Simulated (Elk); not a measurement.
Ge: interstitial charge against volume per atom

All results are calculated (Elk 11.2.3 patched). All-electron APW+lo DFT of a crystal at fixed atoms; charges and moments inside the muffin-tin spheres and between them, moments signed along the start.

Cell of the first row (space group I4_1/amd, No. 141):
```
cell vectors (Å)
  -2.5219     2.5219     1.3689
   2.5219    -2.5219     1.3689
   2.5219     2.5219    -1.3689
atoms (fractions of the cell vectors)
Ge  0.25000  0.75000  0.50000
Ge  0.50000  0.50000  0.00000
```

Settings of every row: method all-electron APW+lo; functional PBE; relativity scalar; k mesh 12x12x12; filling fermi-dirac; smearing width 0.0544 eV; radius times cutoff 8; density cutoff 16 1/bohr; wave l max 10; potential l max 7; inner l max 3; radial mesh scale 2; empty states per atom 8; radial step 4; loop limit 120; point nuclei yes; added local orbitals none.

Atom:
```csv
element,start moment (sign of the seed field),sphere radius (Å)
Ge,0,1.2277
Ge,0,1.2277
```

Limits: the cell comes from a prototype or a list of computed structures and needn't be the stable phase.

```csv
row,volume per atom (Å³),interstitial charge (electrons)
1,17.413,3.3107
2,17.783,3.3539
3,18.154,?
4,18.339,3.4137
5,18.524,3.4324
6,18.709,3.4505
7,18.895,3.4681
8,19.265,3.5015
9,19.636,3.5329
```

Question: what interstitial charge should row 3 give?

Worked fit of interstitial charge. Take t = volume per atom − 19, in Å³. The shown rows have t = -1.587, -1.217, -0.661, -0.476, -0.291, -0.105, 0.265, 0.636. Least squares give interstitial charge = 3.47795 + 0.091653 × t − 0.008589 × t² electrons; a straight line predicts inner rows, each left out in turn, worse (root mean square 0.0035 against 0.00017 electrons). The rows lie off it by -0.0002, 0.0002, 0.0001, 0.0000, -0.0001, -0.0001, -0.0001, 0.0001. The withheld row has t = -0.846, so the fit gives 3.47795 + 0.091653 × (-0.846) − 0.008589 × (-0.846)² = 3.3943 electrons.

The calculation gave 3.3944 electrons. The fit lies 0.0001 electrons (0.045 % of the column's range) below it, one unit of the last digit.

Cost: 9 timed runs behind this (inputs of 2 atoms) needed 1.8 to 2.6 min of wall time each (median 2 min), on one thread of Arm Neoverse N1. Launch command: `OMP_NUM_THREADS=1 elk`. The hosts were shared, so the times are rough.
